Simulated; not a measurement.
# Sn2Pt (Fm-3m): band structure with r2SCAN

Aim: the band structure of Sn2Pt with r2SCAN.

Everything below comes from runs of the program. Logs are shortened: lines on timing, memory, paths and dates and some standing lists are left out, and cuts for length are marked.

## 1. The crystal as given

It takes space group Fm-3m (No. 225, cubic). Conventional cell: a = 6.425 Å, b = 6.425 Å, c = 6.425 Å, α = 90.00°, β = 90.00°, γ = 90.00°. Around Pt (site symmetry m-3m) lie 8 Sn at 2.78 Å. Sn (site symmetry -43m) is surrounded by 4 Pt at 2.78 Å.

## 2. Band structure, r2SCAN, spin-orbit coupling, no magnetisation

Input file input.yaml:

```yaml
crystal:
  lattice:
    - [0.0, 3.2125, 3.2125]
    - [3.2125, 0.0, 3.2125]
    - [3.2125, 3.2125, 0.0]
  atoms:
    - { symbol: Pt, position: [0.0, 0.0, 0.0] }
    - { symbol: Sn, position: [0.75, 0.75, 0.75] }
    - { symbol: Sn, position: [0.25, 0.25, 0.25] }
hamiltonian:
  xc: r2scan
  pseudopotentials: { kind: paw_fr }
magnetization:
  noncollinear: true
  spin_orbit: true
kpoints:
  mp_grid: { grid: [5, 5, 5] }
  band_path:
    path:
      - [[0.0, 0.0, 0.0], [0.5, 0.0, 0.5], [0.5, 0.25, 0.75], [0.375, 0.375, 0.75], [0.0, 0.0, 0.0], [0.5, 0.5, 0.5], [0.625, 0.25, 0.625], [0.5, 0.25, 0.75], [0.5, 0.5, 0.5], [0.375, 0.375, 0.75]]
      - [[0.625, 0.25, 0.625], [0.5, 0.0, 0.5]]
    npoints: 14
scf:
  occupations: { method: fermi_dirac, width: 0.05 }
  n_extra_bands: 7
output:
  forces: true
  stress: true
  eigenvalues: true
  fatbands: true
```

Potentials or basis: built-in PAW.

The run is started by

```sh
dft run input.yaml --threads 2 --pin off --max-ram 5632MiB --backend cpu --events-out ev --progress --plain --runs-dir out
```

What it wrote:

```text
Warning: RAYON_NUM_THREADS=2 ignored (pool sized by the plan → 2); use --threads N
scf.n_extra_bands = 7 over 46 filled bands (N_el = 46.0): the run solves 53 bands
Engine: dft, x86_64-unknown-linux-gnu
Pseudopotentials: kind: paw_fr
Pseudopotential: Pt, paw_fr, valence charge 18, recommended cutoff 500 eV (meta_gga), Pt.paw#standard-fr
Pseudopotential: Sn, paw_fr, valence charge 14, recommended cutoff 500 eV (meta_gga), Sn.paw#standard-fr
Functional definition: r2SCAN
  parameter k0 = 0.174
  parameter k1 = 0.065
  parameter a1 = 4.9479
  exchange = r2scan_x(k0 = k0, k1 = k1, a1 = a1)
  correlation = r2scan_c
non-collinear run that drives no moment, with spin-orbit: no starting moment large enough to seed its density (crystal.atoms[].spin), no starting occupations that ask for one, no magnetisation constraint and no magnetic field, so the semilocal B_xc is pinned to zero
Crystal: 3 atoms, lattice volume = 66.307 Å³
Basis set: ecut = 500 eV, 1687 PW (Γ), exchange–correlation on 144×144×144 points (64 copies of the dense FFT grid, shifted against one another)
Bands: 53, of which v1, the nominal top of the filled ones, is band 46 counted from 1 (45 counted from 0)
Symmetry: 48 space group operations + 48 with time reversal
Magnetic group: BNS 225.117 (UNI 1619), of the structure as read, at distance tolerance 4.0e-5 Å
k-points: 10 of 125
Projection manifold: j_resolved (fully-relativistic pseudo-atomic orbitals)
Non-local potential: Pt, projectors of the file, l = 0: 3, l = 1: 4, l = 2: 4, l = 3: 2
Non-local potential: Sn, projectors of the file, l = 0: 2, l = 1: 4, l = 2: 4, l = 3: 4
PAW form: soft (Blöchl's): semilocal exchange-correlation on the pseudo side does not see the compensation charge
PAW frozen core: Pt, regenerated for the run's functional (the file was generated under x = pbe(κ = 0.804, μ = 0.2195149727645171), c = pbe(β = 0.06672455060314922))
PAW frozen core: Sn, regenerated for the run's functional (the file was generated under x = pbe(κ = 0.804, μ = 0.2195149727645171), c = pbe(β = 0.06672455060314922))
PAW one-centre angular grid: Pt, 590 points (default); XC on 160 Gauss nodes
PAW one-centre angular grid: Sn, 590 points (default); XC on 273 of its mesh's 2787 points in the sphere
Initial density: superposition of atomic densities (chi_scale 0.1, normalization cell, long waves kept (reshape's long-wave potential 0.00 eV rms))
Initial wavefunctions: pseudopotential atomic-orbital guess
Functional: x = r2scan, c = r2scan; τ floored in thin density (d = 2e-4 eV/Å³)
SCF iter   1: F=—  HF=-24570.650743 eV  |F-HF|=—  |Δ(HF+E_count)|=         —  Δρ=7.46e-2  dr2=4.59e0  dr2_τ=5.01e-2  dr2_m=0.00e0 (ungated)  ethr=3.10e-3  |M|=0.00e0 ∫|m|=0.00e0 μB  |m|>n=0.0e0 m-floor=0.0e0 τ_xc=0.0e0  β_m=0.30  ⟨swp⟩=7.2  Hψ=2419  notcnv=0  defer=1
preconditioner: auto → none  [insulator: Δε(μ)=0.197 eV  Ē_g=17.213 eV  σ=0.050 eV  W_gap=0.60  n_scr=14 (ndim 8)  ℏωp=28.1 eV  f_vac=0.007  D(μ)=2.44/eV (n_scr^D=14)  ε∞_Penn≈3.7]
SCF iter   2: F=—  HF=-24570.051271 eV  |F-HF|=—  |Δ(HF+E_count)|=   5.99e-1  Δρ=2.62e-2  dr2=6.75e-1  dr2_τ=8.46e-2  dr2_m=0.00e0 (ungated)  ethr=3.10e-3  |M|=0.00e0 ∫|m|=0.00e0 μB  |m|>n=0.0e0 m-floor=0.0e0 τ_xc=0.0e0  β_m=0.28  ⟨swp⟩=3.0  Hψ=1165  notcnv=0  defer=12
SCF iter   3: F=—  HF=-24569.971726 eV  |F-HF|=—  |Δ(HF+E_count)|=   7.95e-2  Δρ=1.88e-2  dr2=1.61e-1  dr2_τ=1.49e-3  dr2_m=0.00e0 (ungated)  ethr=1.47e-3  |M|=0.00e0 ∫|m|=0.00e0 μB  |m|>n=0.0e0 m-floor=0.0e0 τ_xc=0.0e0  β_m=0.56  ⟨swp⟩=2.0  Hψ=773  notcnv=0  defer=12
SCF iter   4: F=—  HF=-24570.001524 eV  |F-HF|=—  |Δ(HF+E_count)|=   2.98e-2  Δρ=2.26e-3  dr2=2.55e-3  dr2_τ=3.94e-5  dr2_m=0.00e0 (ungated)  ethr=3.50e-4  |M|=0.00e0 ∫|m|=0.00e0 μB  |m|>n=0.0e0 m-floor=0.0e0 τ_xc=0.0e0  β_m=0.74  ⟨swp⟩=2.7  Hψ=860  notcnv=0  defer=12
SCF iter   5: F=—  HF=-24570.001450 eV  |F-HF|=—  |Δ(HF+E_count)|=   7.34e-5  Δρ=4.09e-4  dr2=2.43e-4  dr2_τ=8.82e-6  dr2_m=0.00e0 (ungated)  ethr=5.55e-6  |M|=0.00e0 ∫|m|=0.00e0 μB  |m|>n=0.0e0 m-floor=0.0e0 τ_xc=0.0e0  β_m=0.69  ⟨swp⟩=2.2  Hψ=834  notcnv=0  defer=12
SCF iter   6: F=—  HF=-24570.001411 eV  |F-HF|=—  |Δ(HF+E_count)|=   3.92e-5  Δρ=8.83e-5  dr2=4.40e-6  dr2_τ=5.25e-8  dr2_m=0.00e0 (ungated)  ethr=5.29e-7  |M|=0.00e0 ∫|m|=0.00e0 μB  |m|>n=0.0e0 m-floor=0.0e0 τ_xc=0.0e0  β_m=0.71  ⟨swp⟩=2.5  Hψ=900  notcnv=0  defer=12
SCF iter   7: F=—  HF=-24570.001365 eV  |F-HF|=—  |Δ(HF+E_count)|=   4.65e-5  Δρ=2.38e-5  dr2=2.74e-7  dr2_τ=4.77e-9  dr2_m=0.00e0 (ungated)  ethr=9.57e-9  |M|=0.00e0 ∫|m|=0.00e0 μB  |m|>n=0.0e0 m-floor=0.0e0 τ_xc=0.0e0  β_m=0.82  ⟨swp⟩=2.2  Hψ=732  notcnv=0  defer=12
SCF iter   8: F=-24570.001365 eV  HF=-24570.001365 eV  |F-HF|=8.66e-10  |Δ(HF+E_count)|=   1.20e-7  Δρ=1.53e-6  dr2=1.03e-9  dr2_τ=4.83e-11  dr2_m=0.00e0 (ungated)  ethr=2.17e-10  |M|=0.00e0 ∫|m|=0.00e0 μB  |m|>n=0.0e0 m-floor=0.0e0 τ_xc=0.0e0  ⟨swp⟩=11.6  Hψ=2391  notcnv=0
SCF 1 converged in 8 iterations: F = -24570.001365 eV  dr2 = 1.03e-9
NSCF: frozen V_eff on 142 k-points
SCF converged after 8 iterations
Magnetization: |M| = 0.0000 μB,  M = (+0.0000, +0.0000, +0.0000) μB
Absolute magnetization: 0.0000 μB (∫|m|)
  site 0: m = (+0.0000, +0.0000, +0.0000) μB, |m| = 0.0000 μB  (R = 1.15 Å)
  site 1: m = (+0.0000, +0.0000, +0.0000) μB, |m| = 0.0000 μB  (R = 1.15 Å)
  site 2: m = (+0.0000, +0.0000, +0.0000) μB, |m| = 0.0000 μB  (R = 1.15 Å)
Free energy (F): -24570.001365 eV
Harris-Foulkes:  -24570.001365 eV  (|F-HF|=8.66e-10)
Internal energy: -24569.982231 eV  (E = F + TS)
E sigma→0 (E₀):  -24569.991798 eV
Entropy (-TS):   -0.019134 eV (-6.378 meV/atom)
Fermi energy:    14.726385 eV
--- Per-component energies (eV) ---
  E_band       = -407.818429
  E_kinetic    = 1014.801225
  E_local      = -3787.853590  (includes V_loc(G=0)·N_el)
  E_nonlocal   = 124.238468
  E_hartree    = 1891.451694
  E_xc         = -1001.361199
  E_vxc        = -549.722725  (∫ρ·V_xc dr)
  E_paw        = -17749.331355  (= ΣΔE_a)
  E_vpaw       = -1027.566527  (= ΣTr[D̂ρ^β])
  E_aug_tail   = 0.000123  (compensation charges beyond the density's cutoff)
  E_vtau       = 35.380695  (kinetic-family band-sum trace: ∫τ·v_τ [+ j·A + Jᵃ·Aᵃ] dr)
  E_ewald      = -5063.170839
  E_core_change = 1.243242  (= ΣΔE_core)
  E_smearing   = -0.019134  (= −TS)
  E_closure    = 0.000000  (closes the sum)
  Σ components = -24570.001365   (vs F -24570.001365, Δ=0.00e0)
--- Forces (eV/Å), atoms counted from 1 ---
  atom   1  Pt    -0.00000000     0.00000000     0.00000000
  atom   2  Sn     0.00000000     0.00000000     0.00000000
  atom   3  Sn     0.00000000    -0.00000000    -0.00000000
  max |Σ_I F_I| component: 3.70e-17 eV/Å
--- Stress (GPa, compression-positive) ---
        2.403465      -0.000000      -0.000000
        0.000000       2.403465      -0.000000
        0.000000      -0.000000       2.403465
  P = ⅓ Tr σ = 2.4035 GPa (24.035 kbar)
--- Band table (eV; the first three rows and the last of 10) ---
  k-point 0: bands = ["-86.4966", "-86.4966", "-51.1073", "-51.1073", "-36.3299", "-36.3299", "-36.3299", "-36.3299", "-8.6412", "-8.6412", "-8.6412", "-8.6412", "-8.5791", "-8.5791", "-8.5791", "-8.5791", "-7.6508", "-7.6508", "-7.6311", "-7.6311", "-7.6311", "-7.6311", "-7.4821", "-7.4821", "-7.4507", "-7.4507", "-7.4507", "-7.4507", "2.1984", "2.1984", "8.6399", "8.6399", "8.6399", "8.6399", "9.0463", "9.0463", "10.6924", "10.6924", "10.6924", "10.6924", "11.8718", "11.8718", "16.3027", "16.3027", "17.0980", "17.0980", "17.0980", "17.0980", "17.1191", "17.1191", "17.8191", "17.8191", "17.8191"]
  k-point 1: bands = ["-86.4966", "-86.4966", "-51.1073", "-51.1073", "-36.3302", "-36.3302", "-36.3299", "-36.3299", "-8.6301", "-8.6301", "-8.6279", "-8.6279", "-8.5835", "-8.5835", "-8.5801", "-8.5801", "-7.6360", "-7.6360", "-7.6198", "-7.6198", "-7.6187", "-7.6187", "-7.4951", "-7.4951", "-7.4765", "-7.4765", "-7.4734", "-7.4734", "2.6928", "2.6928", "7.7981", "7.7981", "8.7689", "8.7689", "9.1648", "9.1648", "10.4391", "10.4391", "10.7011", "10.7011", "12.4881", "12.4881", "14.0341", "14.0341", "15.1871", "15.1871", "15.7370", "15.7370", "17.3110", "17.3110", "17.7940", "17.7940", "17.8555"]
  k-point 2: bands = ["-86.4966", "-86.4966", "-51.1074", "-51.1074", "-36.3307", "-36.3307", "-36.3300", "-36.3300", "-8.6070", "-8.6070", "-8.6064", "-8.6064", "-8.5884", "-8.5884", "-8.5872", "-8.5872", "-7.5961", "-7.5961", "-7.5847", "-7.5847", "-7.5824", "-7.5824", "-7.5398", "-7.5398", "-7.5294", "-7.5294", "-7.5265", "-7.5265", "4.0236", "4.0236", "6.2204", "6.2204", "8.9274", "8.9274", "9.5667", "9.5667", "9.9911", "9.9911", "10.9028", "10.9028", "10.9122", "10.9122", "13.6626", "13.6626", "14.3573", "14.3573", "15.0912", "15.0912", "16.1786", "16.1786", "17.4469", "17.4469", "17.6501"]
  k-point 9: bands = ["-86.4966", "-86.4966", "-51.1074", "-51.1074", "-36.3307", "-36.3307", "-36.3303", "-36.3303", "-8.6273", "-8.6273", "-8.6136", "-8.6136", "-8.5823", "-8.5823", "-8.5761", "-8.5761", "-7.6197", "-7.6197", "-7.6007", "-7.6007", "-7.5757", "-7.5757", "-7.5480", "-7.5480", "-7.5177", "-7.5177", "-7.4858", "-7.4858", "5.2224", "5.2224", "6.3394", "6.3394", "8.5718", "8.5718", "8.9062", "8.9062", "9.9286", "9.9286", "10.0770", "10.0770", "10.9434", "10.9434", "11.3586", "11.3586", "12.4838", "12.4838", "16.0317", "16.0317", "17.4267", "17.4267", "18.6266", "18.6266", "20.6254"]
```

It took 36 s on 2 threads of AMD EPYC 9R45 (Zen 5), shared host; peak memory 1 GiB.

What came out:

```
Free energy            : -24570.0014 eV
Pressure               : 2.4 GPa
Band gap on the k mesh : none (metal or under the smearing width)
```

Levels at the corners of the path, in eV from the Fermi level:
```
point  band 44  band 45  band 46  band 47  band 48  band 49
    Γ     1.58     2.37     2.37     2.37     2.37     2.39
    X    -3.72    -3.70    -3.70    -0.59    -0.59     2.12
    W    -3.61    -2.51    -2.51     2.16     2.16     2.24
    K    -3.18    -2.60    -2.60     0.30     0.30     3.66
    Γ     1.58     2.37     2.37     2.37     2.37     2.39
    L    -1.33    -0.61    -0.61     0.82     0.82     1.03
    U    -3.18    -2.60    -2.60     0.30     0.30     3.66
    W    -3.61    -2.51    -2.51     2.16     2.16     2.24
    L    -1.33    -0.61    -0.61     0.82     0.82     1.03
    K    -3.18    -2.60    -2.60     0.30     0.30     3.66
    U    -3.18    -2.60    -2.60     0.30     0.30     3.66
    X    -3.72    -3.70    -3.70    -0.59    -0.59     2.12
```

Caveat: the PAW data sets come from PBE, with cores solved anew for the run's functional, which leaves a small shift of forces and pressure.
